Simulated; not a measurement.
CsGdS₂ in the NaFeO2-type structure

The computed numbers are results of PBEsol, scalar-relativistic (collinear spin) in a plane-wave PAW code at 420 eV, 8×8×8 k-mesh, Gaussian smearing of 0.05 eV. The datasets are the program's generated set soft_2.

```cif
data_structure
_symmetry_space_group_name_H-M 'R-3m:H'
_symmetry_Int_Tables_number 166
_cell_length_a 4.0796
_cell_length_b 4.0796
_cell_length_c 23.7842
_cell_angle_alpha 90.000
_cell_angle_beta 90.000
_cell_angle_gamma 120.000
_cell_volume 342.81
loop_
_atom_site_label
_atom_site_type_symbol
_atom_site_symmetry_multiplicity
_atom_site_Wyckoff_symbol
_atom_site_fract_x
_atom_site_fract_y
_atom_site_fract_z
_atom_site_occupancy
Cs1 Cs 3 b 0.66667 0.33333 0.83333 1
Gd1 Gd 3 a 0.00000 0.00000 0.00000 1
S1 S 6 c 0.33333 0.66667 0.93854 1
```

The start was a prototype's sites filled with these elements; the Crystallography Open Database holds the compound in this structure.

Cell and atoms are those of this level's equilibrium.

The run used a cell of 4 atoms; the mesh refers to it.

| Item | Value |
| --- | --- |
| Volume | 28.57 Å³/atom |
| Band gap | 1.73 eV |
| Smallest direct gap | 1.82 eV (over both spins) |
| Magnetic state | ferromagnetic (the only order tried) |
| Site spin moments | Gd 6.89 μB |
| Spin moment of the cell | 7.00 μB |
| Pressure derivative B0′ | 4.5 |

(1) Estimate the formation energy from the elements (0 K, uncorrected) at this level of theory (PBEsol).

(2) What does PBEsol give for the f electrons (orthogonalised atomic orbitals)?

(3) Fill in the bulk modulus (Birch–Murnaghan) (PBEsol).

Answers:

(1) -1.89 eV/atom.

(2) Gd 7.13.

(3) 44 GPa.

Hund's first rule gives Gd³⁺ with 7 f electrons 7 unpaired spins, a spin moment of 7 μB; the run has 6.89 μB on Gd (atomic spheres) and 7.13 f electrons on orthogonalised orbitals. The moment is close to the ion's, so in this run the shell is localised and nearly fully polarised.

Formal charges Cs⁺, Gd³⁺, S²⁻ leave Gd³⁺ with an open 4f⁷ shell. A part-filled shell gives a gap only if something splits it: here on each such atom exchange fills one spin channel and leaves the other empty, so the half-filled shell acts almost as a closed one, and the gap is 1.73 eV.

**The experiment.** The Crystallography Open Database holds a measured cell of trigonal CsGdS2 (space group R-3m) at 293 K (2022, doi:10.1021/acs.chemmater.1c04105): a, c = 4.117, 24.041 Å, 29.41 Å³/atom.

**Comparison.** The computed cell (4.080, 23.784 Å, 28.57 Å³/atom) differs from the database's by −2.9 % in volume, about −1.0 % in length. PBEsol was built to cure PBE's overestimate of volumes, and the static lattice lacks thermal expansion.

Semilocal functionals without a U place occupied f levels too high and empty ones too low, so gaps that touch them come out too small. These numbers lack spin–orbit coupling. The run wasn't fully tested for a lower electronic state. Site moments are of spin, integrated over atomic spheres. Only parallel moments were tried, so the real magnetic order may be another.

Cost: 5 of the runs behind this (inputs of 4 atoms) took 33 to 35 s of wall time each (median 34 s), on 4 threads (processor not recorded). Launch command: `dft run input.yaml --threads 4 --pin off --max-ram 4096MiB --backend cpu --events-out ev --progress --plain --runs-dir out`. The program was a development build.
